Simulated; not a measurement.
The system is Hf.

```xyz
2
Lattice="3.1967 0.0000 0.0000 -1.5983 2.7684 0.0000 0.0000 0.0000 5.0578" Properties=species:S:1:pos:R:3 pbc="T T T"
Hf    1.5984    0.9228    3.7934
Hf    0.0000    1.8456    1.2645
```

Base run:

| Item | Value |
| --- | --- |
| Program | unnamed code |
| Functional | PBEsol |
| Potentials or basis | all-electron LAPW, scalar-relativistic |
| Cutoff | 213 eV |
| Density cutoff | 851 eV |
| Basis error allowed | 0.001 eV/atom |
| k mesh | 10 × 10 × 5 |
| Occupations | fermi-dirac, width 0.05 eV |
| Spin | no spin polarisation |

Its results: pressure -3.9 GPa.

After a change of settings the same cell gave: pressure -7.8 GPa. Which change was it?
A. functional from PBEsol to revPBE
B. functional from PBEsol to PBE; occupations from fermi-dirac, width 0.05 eV to gaussian, width 0.05 eV
C. functional from PBEsol to r2SCAN
D. functional from PBEsol to LDA

D.

LDA binds more tightly than PBEsol, so the same cell stands under less pressure.

Not every run made on this cell is shown here.

Cost: 13 timed runs behind this (inputs of 2 atoms) needed 13 to 41 s of wall time each (median 15 s), on one thread of various Arm Neoverse and Intel Xeon processors. The hosts were shared with other jobs. The program was a development build.
